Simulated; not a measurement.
CsAu (Pm-3m), tetragonal deformation path

Level of theory: DFT r2SCAN, scalar-relativistic, plane waves, PAW. The runs took a 500 eV cutoff, a Γ-centred 8×8×8 mesh and Gaussian smearing (0.05 eV). Spin–orbit coupling is left out, which matters for the heavy elements here. No spin polarisation. Energies are free energies at this smearing, counted from the undisturbed cell; pressure is positive in compression.

The starting cell (as given, not relaxed at this level; it stands at 0.2 GPa):

```
Cs Au
1.0
     4.25800    0.00000    0.00000
     0.00000    4.25800    0.00000
     0.00000    0.00000    4.25800
Cs Au
1 1
Direct
  0.50000 0.50000 0.50000
  0.00000 0.00000 0.00000
```

At fixed volume and fractional coordinates, lengths along (0.000, 0.000, 1.000) are scaled against those across it; ρ is that ratio over its starting value.

```csv
ρ,ΔE (meV/atom),pressure (GPa),gap on the mesh (eV)
0.650,287.6,?,0.00
0.707,?,0.2,0.00
0.780,70.7,0.0,0.50
0.850,27.6,0.0,0.94
0.920,?,?,1.19
0.960,1.6,0.2,1.27
1.000,0.0,0.2,1.30
1.050,2.4,0.1,1.24
1.100,?,0.1,?
1.200,36.1,-0.1,0.84
1.300,80.1,-0.4,0.47
1.414,150.9,-0.7,0.00
1.500,217.4,-1.0,0.00
```

Where the gap reads zero the k-mesh, chosen for the insulator, is on the coarse side.

Give the withheld values.

pressure (GPa) at ρ = 0.650: 0.7; ΔE (meV/atom) at ρ = 0.707: 160.5; ΔE (meV/atom) at ρ = 0.920: 6.9; pressure (GPa) at ρ = 0.920: 0.1; ΔE (meV/atom) at ρ = 1.100: 9.3; gap on the mesh (eV) at ρ = 1.100: 1.13.

Cost: 13 of the runs behind this (r2SCAN single point; inputs of 2 atoms) took 8.2 to 15 s of wall time each (median 13 s), on one thread of Arm Neoverse V1. Launch command: `dft run input.yaml --threads 1 --pin off --max-ram 2560MiB --backend cpu --events-out ev --progress --plain --runs-dir out`. The hosts were shared, and the program was a development build.
